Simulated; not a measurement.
# HfH2 (I4/mmm): settings compared, part 2 of 2

## 3. Relaxation of cell and atoms, r2SCAN+D3(BJ)

input.yaml

```yaml
crystal:
  lattice:
    - [-1.739, 1.739, 2.1805]
    - [1.739, -1.739, 2.1805]
    - [1.739, 1.739, -2.1805]
  atoms:
    - { symbol: Hf, position: [0.0, 0.0, 0.0] }
    - { symbol: H, position: [0.25, 0.75, 0.5] }
    - { symbol: H, position: [0.75, 0.25, 0.5] }
hamiltonian:
  xc: r2scan
  pseudopotentials: { kind: paw }
  dispersion: d3bj
kpoints:
  mp_grid: { grid: [11, 11, 11] }
scf:
  occupations: { method: fermi_dirac, width: 0.05 }
output:
  forces: true
  stress: true
  eigenvalues: true
relax:
  f_tol: 0.01
  max_steps: 40
  cell: { stress_tol: 0.05 }
```

Potentials or basis: built-in PAW.

Command:

```console
dft run input.yaml --threads 2 --pin off --max-ram 5632MiB --backend cpu --events-out ev --progress --plain --runs-dir out
```

Standard output:

```text
Warning: the engine holds no damping parameters fitted to this dispersion correction and functional, so the run takes those fitted to r2scan beside the three-body term, which d3bj leaves out (hamiltonian.dispersion, under Limitations)
Warning: RAYON_NUM_THREADS=2 ignored (pool sized by the plan → 2); use --threads N
Engine: dft, aarch64-unknown-linux-gnu
Pseudopotentials: kind: paw
Pseudopotential: Hf, paw, valence charge 26, recommended cutoff 500 eV (meta_gga), Hf.paw
Pseudopotential: H, paw, valence charge 1, recommended cutoff 500 eV (meta_gga), H.paw
Functional definition: r2SCAN
  parameter k0 = 0.174
  parameter k1 = 0.065
  parameter a1 = 4.9479
  exchange = r2scan_x(k0 = k0, k1 = k1, a1 = a1)
  correlation = r2scan_c
Crystal: 3 atoms, lattice volume = 26.376 Å³
[... 114 lines left out ...]
       -0.000000       0.000000      -0.016258
  P = ⅓ Tr σ = -0.0080 GPa (-0.080 kbar)
--- Band table (eV; the first three rows and the last of 126) ---
  k-point 0: bands = ["-45.3199", "-13.1277", "-13.1277", "-13.0702", "6.1432", "6.2670", "6.2670", "6.2813", "6.3114", "6.3114", "6.3367", "6.8796", "17.3949", "18.5187", "18.5187", "19.5618", "20.9789", "22.5168"]
  k-point 1: bands = ["-45.3159", "-13.1834", "-13.1365", "-13.0896", "6.1518", "6.2630", "6.2695", "6.2824", "6.3076", "6.3085", "6.3326", "7.1869", "15.8976", "18.7786", "19.6983", "20.3376", "20.6206", "22.3306"]
  k-point 2: bands = ["-45.3052", "-13.3290", "-13.1601", "-13.1412", "6.1763", "6.2603", "6.2759", "6.2852", "6.2981", "6.3009", "6.3222", "8.0556", "14.3017", "19.3169", "19.5451", "20.1195", "22.4637", "22.8697"]
  k-point 125: bands = ["-45.2524", "-13.6740", "-13.4425", "-13.4206", "6.2525", "6.2633", "6.2680", "6.2709", "6.2915", "6.3096", "6.3125", "10.6749", "14.0785", "15.0368", "22.9761", "23.8581", "24.2142", "24.2920"]
--- Relaxed structure (4 steps of the walk, 3 accepted, 1 SCFs on fresh bases) ---
  F+E_penalty+E_count = -15766.88380467 eV   max|allowed force component| = 3.253e-19 eV/Å   (the final SCF, on the basis selected at the relaxed cell)
  cell:  # Å, volume = 25.5264 Å³
    - [-1.7230849286948642, 1.7230849286948642, 2.1493947500595234]
    - [1.7230849286948642, -1.7230849286948642, 2.1493947500595234]
    - [1.7230849286948642, 1.7230849286948642, -2.1493947500595234]
  atoms:
    - { symbol: Hf, position: [1.730457468720561e-36, 8.940696921722899e-36, 1.067115439044346e-35] }
    - { symbol: H, position: [0.24999999999999997, 0.75, 0.49999999999999994] }
    - { symbol: H, position: [0.75, 0.24999999999999997, 0.49999999999999994] }
```

It took 15 s on 2 threads of Arm Neoverse V2, shared host; peak memory 0.43 GiB.

Results:

```
Free energy                            : -15766.8838 eV
Relaxed volume                         : 8.51 Å³/atom
Relaxed cell                           : a = 3.249 Å, b = 3.249 Å, c = 3.249 Å, α = 115.95°, β = 115.95°, γ = 97.17°
Space group after relaxing (to 0.05 Å) : I4/mmm (No. 139)
Energy gained by relaxing              : 4.4 meV/atom
Ionic steps                            : 4
Pressure after relaxing                : 0.0 GPa
Band gap on the k mesh                 : none (metal or under the smearing width)
```

The path:
```csv
step,energy change (eV),largest force (eV/Å),volume (Å³)
1,0.0000,0.0000,26.38
2,-0.0132,0.0000,25.60
3,-0.0134,0.0000,25.53
4,-0.0132,0.0000,25.53
```

Final structure:
```
Hf H
1.0
    -1.72308    1.72308    2.14939
     1.72308   -1.72308    2.14939
     1.72308    1.72308   -2.14939
Hf H
1 2
Direct
  0.00000 0.00000 0.00000
  0.25000 0.75000 0.50000
  0.75000 0.25000 0.50000
```

Caveat: the plane-wave basis is chosen anew once the cell has moved, so the energies of steps on either side of that aren't comparable; pairwise dispersion overbinds metals, which lowers pressure and volume; the PAW data sets come from PBE, with cores solved anew for the run's functional, which leaves a small shift of forces and pressure; the dispersion damping was fitted for another functional or another form of the correction. The run has no spin-orbit coupling, so splittings on Hf are missing.

## 4. Relaxation of cell and atoms, r2SCAN+D3(BJ)-ATM

input.yaml: that of step 3 with these lines changed.

```diff
@@ -12,3 +12,3 @@
   pseudopotentials: { kind: paw }
-  dispersion: d3bj
+  dispersion: d3bjatm
 kpoints:
```

Command:

```console
dft run input.yaml --threads 2 --pin off --max-ram 5632MiB --backend cpu --events-out ev --progress --plain --runs-dir out
```

Wall time 17 s (2 threads of Arm Neoverse V2, shared host); peak memory 0.43 GiB.

It converged, with:

| Quantity | Value |
| --- | --- |
| Free energy | -15766.8187 eV |
| Relaxed volume | 8.55 Å³/atom |
| Relaxed cell | a = 3.255 Å, b = 3.255 Å, c = 3.255 Å, α = 115.98°, β = 115.98°, γ = 97.11° |
| Space group after relaxing (to 0.05 Å) | I4/mmm (No. 139) |
| Energy gained by relaxing | 3.1 meV/atom |
| Ionic steps | 4 |
| Pressure after relaxing | 0.0 GPa |
| Band gap on the k mesh | none (metal or under the smearing width) |

The path:
```csv
step,energy change (eV),largest force (eV/Å),volume (Å³)
1,0.0000,0.0000,26.38
2,-0.0094,0.0000,25.71
3,-0.0095,0.0000,25.66
4,-0.0093,0.0000,25.66
```

Final structure:
```
Hf H
1.0
    -1.72547    1.72547    2.15467
     1.72547   -1.72547    2.15467
     1.72547    1.72547   -2.15467
Hf H
1 2
Direct
  0.00000 0.00000 0.00000
  0.25000 0.75000 0.50000
  0.75000 0.25000 0.50000
```

Levels at points of the mesh, in eV from the Fermi level:
| k point | band 12 | band 13 | band 14 | band 15 | band 16 | band 17 |
| --- | --- | --- | --- | --- | --- | --- |
| (0.00, 0.00, 0.00) | -12.14 | -1.66 | -0.53 | -0.53 | 0.50 | 1.92 |

Caveat: the plane-wave basis is chosen anew once the cell has moved, so the energies of steps on either side of that aren't comparable; pairwise dispersion overbinds metals, which lowers pressure and volume; the PAW data sets come from PBE, with cores solved anew for the run's functional, which leaves a small shift of forces and pressure.

## 5. Relaxation of cell and atoms, r2SCAN+D4

input.yaml: that of step 4 with these lines changed.

```diff
@@ -12,3 +12,3 @@
   pseudopotentials: { kind: paw }
-  dispersion: d3bjatm
+  dispersion: d4
 kpoints:
@@ -21,2 +21,6 @@
   eigenvalues: true
+  write_density: true
+  write_potential: true
+  elf: true
+  volumetric_format: npy
 relax:
```

Potentials or basis: built-in PAW.

Command:

```console
dft run input.yaml --threads 2 --pin off --max-ram 5632MiB --backend cpu --events-out ev --progress --plain --runs-dir out
```

Standard output:

```text
Warning: RAYON_NUM_THREADS=2 ignored (pool sized by the plan → 2); use --threads N
[... 10 set-up lines as earlier in the session ...]
Crystal: 3 atoms, lattice volume = 26.376 Å³
Basis set: ecut = 500 eV, 651 PW (Γ), exchange–correlation on 96×96×96 points (64 copies of the dense FFT grid, shifted against one another)
[... 110 lines left out ...]
       -0.003608       0.000000       0.000000
        0.000000      -0.003608       0.000000
        0.000000      -0.000000      -0.013555
  P = ⅓ Tr σ = -0.0069 GPa (-0.069 kbar)
--- Band table (eV; the first three rows and the last of 126) ---
  k-point 0: bands = ["-45.3978", "-13.2072", "-13.2072", "-13.1501", "6.0656", "6.1884", "6.1884", "6.2022", "6.2323", "6.2323", "6.2571", "6.8312", "17.3150", "18.4537", "18.4537", "19.4716", "20.9275", "22.4363"]
  k-point 1: bands = ["-45.3939", "-13.2622", "-13.2161", "-13.1692", "6.0741", "6.1845", "6.1909", "6.2033", "6.2285", "6.2294", "6.2530", "7.1375", "15.8244", "18.7115", "19.6091", "20.2655", "20.5678", "22.2562"]
  k-point 2: bands = ["-45.3834", "-13.4058", "-13.2399", "-13.2203", "6.0984", "6.1818", "6.1973", "6.2062", "6.2191", "6.2218", "6.2427", "8.0043", "14.2304", "19.2637", "19.4718", "20.0332", "22.3934", "22.7943"]
  k-point 125: bands = ["-45.3317", "-13.7480", "-13.5165", "-13.4947", "6.1743", "6.1849", "6.1892", "6.1921", "6.2122", "6.2303", "6.2331", "10.6406", "13.9775", "14.9776", "22.8970", "23.7715", "24.1421", "24.2020"]
--- Relaxed structure (4 steps of the walk, 3 accepted, 1 SCFs on fresh bases) ---
  F+E_penalty+E_count = -15766.77345170 eV   max|allowed force component| = 2.891e-19 eV/Å   (the final SCF, on the basis selected at the relaxed cell)
  cell:  # Å, volume = 25.6137 Å³
    - [-1.7232076605803368, 1.7232076605803368, 2.156439179940736]
    - [1.7232076605803368, -1.7232076605803368, 2.156439179940736]
    - [1.7232076605803368, 1.7232076605803368, -2.156439179940736]
  atoms:
    - { symbol: Hf, position: [1.384365974976449e-35, -4.68665564445152e-36, 9.157004105312968e-36] }
    - { symbol: H, position: [0.24999999999999997, 0.7500000000000001, 0.5000000000000001] }
    - { symbol: H, position: [0.7500000000000001, 0.24999999999999997, 0.5000000000000001] }
```

v_z.tsv:

```text
# z_ang	v_es[eV]	v_tot[eV]
# format = dft-planar-average/11
# xc	r2scan
# density_cutoff_ev	2000
# datasets	Hf=:simpson_from_first_knot:soft:shift=0	H=:simpson_from_first_knot:soft
# lattice	-1.723207661	1.723207661	2.156439180
# lattice	1.723207661	-1.723207661	2.156439180
# lattice	1.723207661	1.723207661	-2.156439180
# sites	3
# site	72	-0.000000000	0.000000000	0.000000000
# site	1	1.723207661	-0.000000000	1.078219590
# site	1	-0.000000000	1.723207661	1.078219590
0.000000	7.324853e0	-7.159899e0
0.135587	7.419474e0	-6.936594e0
0.271174	7.712166e0	-6.265228e0
0.406762	8.239279e0	-5.234173e0
0.542349	9.026021e0	-3.980087e0
0.677936	1.007305e1	-2.496498e0
0.813523	1.128624e1	-8.767626e-1
0.949110	1.253282e1	6.538063e-1
1.084698	1.348668e1	1.773677e0
1.220285	1.371107e1	2.082737e0
1.355872	1.341393e1	1.757122e0
1.491459	1.296188e1	1.205895e0
1.627046	1.272150e1	9.140830e-1
1.762634	1.296188e1	1.205895e0
1.898221	1.341393e1	1.757122e0
2.033808	1.371107e1	2.082737e0
2.169395	1.348668e1	1.773677e0
2.304982	1.253282e1	6.538063e-1
2.440570	1.128624e1	-8.767626e-1
2.576157	1.007305e1	-2.496498e0
2.711744	9.026021e0	-3.980087e0
2.847331	8.239279e0	-5.234173e0
2.982918	7.712166e0	-6.265228e0
3.118505	7.419474e0	-6.936594e0
```

Run time: 18 s. Hardware: 2 threads of Arm Neoverse V2, shared host; peak memory 0.44 GiB.

What came out:

| Item | Value |
| --- | --- |
| Free energy | -15766.7735 eV |
| Relaxed volume | 8.54 Å³/atom |
| Relaxed cell | a = 3.254 Å, b = 3.254 Å, c = 3.254 Å, α = 116.05°, β = 116.05°, γ = 96.99° |
| Space group after relaxing (to 0.05 Å) | I4/mmm (No. 139) |
| Energy gained by relaxing | 3.5 meV/atom |
| Ionic steps | 4 |
| Pressure after relaxing | 0.0 GPa |
| Band gap on the k mesh | none (metal or under the smearing width) |

Step by step:
```csv
step,energy change (eV),largest force (eV/Å),volume (Å³)
1,0.0000,0.0000,26.38
2,-0.0106,0.0000,25.67
3,-0.0107,0.0000,25.61
4,-0.0105,0.0000,25.61
```

Final structure:
```yaml
crystal:
  lattice:
    - [-1.72321, 1.72321, 2.15644]
    - [1.72321, -1.72321, 2.15644]
    - [1.72321, 1.72321, -2.15644]
  atoms:
    - { symbol: Hf, position: [0.00000, 0.00000, 0.00000] }
    - { symbol: H, position: [0.25000, 0.75000, 0.50000] }
    - { symbol: H, position: [0.75000, 0.25000, 0.50000] }
```

Caveat: the plane-wave basis is chosen anew once the cell has moved, so the energies of steps on either side of that aren't comparable; pairwise dispersion overbinds metals, which lowers pressure and volume; the PAW data sets come from PBE, with cores solved anew for the run's functional, which leaves a small shift of forces and pressure. The run has no spin-orbit coupling, so splittings on Hf are missing.

## 6. Relaxation of cell and atoms, r2SCAN+rVV10

input.yaml: that of step 5 with these lines changed.

```diff
@@ -12,3 +12,3 @@
   pseudopotentials: { kind: paw }
-  dispersion: d4
+  dispersion: rvv10
 kpoints:
@@ -21,6 +21,2 @@
   eigenvalues: true
-  write_density: true
-  write_potential: true
-  elf: true
-  volumetric_format: npy
 relax:
```

Potentials or basis: built-in PAW.

Command:

```console
dft run input.yaml --threads 2 --pin off --max-ram 5632MiB --backend cpu --events-out ev --progress --plain --runs-dir out
```

Run time: 20 s. Hardware: 2 threads of Arm Neoverse V2, shared host; peak memory 0.48 GiB.

Results (log left out):

```yaml
Free_energy: -15763.7509 eV
Relaxed_volume: 8.55 Å³/atom
Relaxed_cell: a = 3.255 Å, b = 3.255 Å, c = 3.255 Å, α = 115.96°, β = 115.96°, γ = 97.16°
Space_group_after_relaxing_to_0.05_Å: I4/mmm (No. 139)
Energy_gained_by_relaxing: 3.1 meV/atom
Ionic_steps: 4
Pressure_after_relaxing: 0.0 GPa
Band_gap_on_the_k_mesh: none (metal or under the smearing width)
```

The path:
| step | energy change (eV) | largest force (eV/Å) | volume (Å³) |
| --- | --- | --- | --- |
| 1 | 0.0000 | 0.0000 | 26.38 |
| 2 | -0.0094 | 0.0000 | 25.71 |
| 3 | -0.0095 | 0.0000 | 25.66 |
| 4 | -0.0093 | 0.0000 | 25.66 |

Final structure:
```cif
data_structure
_symmetry_space_group_name_H-M 'P 1'
_symmetry_Int_Tables_number 1
_cell_length_a 3.2551
_cell_length_b 3.2551
_cell_length_c 3.2551
_cell_angle_alpha 115.957
_cell_angle_beta 115.957
_cell_angle_gamma 97.159
_cell_volume 25.66
loop_
_atom_site_label
_atom_site_type_symbol
_atom_site_fract_x
_atom_site_fract_y
_atom_site_fract_z
_atom_site_occupancy
Hf1 Hf 0.00000 0.00000 0.00000 1
H1 H 0.25000 0.75000 0.50000 1
H2 H 0.75000 0.25000 0.50000 1
```

Levels at points of the mesh, in eV from the Fermi level:
```
           k point  band 11  band 12  band 13  band 14  band 15  band 16  band 17  band 18
(0.00, 0.00, 0.00)   -12.70   -12.14    -1.64    -0.53    -0.53     0.51     1.92     3.45
```

Caveat: the plane-wave basis is chosen anew once the cell has moved, so the energies of steps on either side of that aren't comparable; pairwise dispersion overbinds metals, which lowers pressure and volume; the PAW data sets come from PBE, with cores solved anew for the run's functional, which leaves a small shift of forces and pressure.

## 7. Overview

| level | gap on the mesh (eV) | pressure (GPa) | relaxed volume (Å³/atom) |
| --- | --- | --- | --- |
| r2SCAN | none | 0.0 | 8.62 |
| r2SCAN+D3(BJ) | none | 0.0 | 8.51 |
| r2SCAN+D3(BJ)-ATM | none | 0.0 | 8.55 |
| r2SCAN+D4 | none | 0.0 | 8.54 |
| r2SCAN+rVV10 | none | 0.0 | 8.55 |

Alike in all rows: task relaxation of cell and atoms; potentials or basis built-in PAW; no spin polarisation; cell relaxed; k mesh 11 × 11 × 11; cutoff (eV) 500; smearing fermi-dirac 0.05 eV.

Caveats: the plane-wave basis is chosen anew once the cell has moved, so the energies of steps on either side of that aren't comparable; the PAW data sets come from PBE, with cores solved anew for the run's functional, which leaves a small shift of forces and pressure; pairwise dispersion overbinds metals, which lowers pressure and volume (some runs); the dispersion damping was fitted for another functional or another form of the correction (some runs).

Total energies depend on the potentials used, so only differences within one code and one set of settings carry meaning.
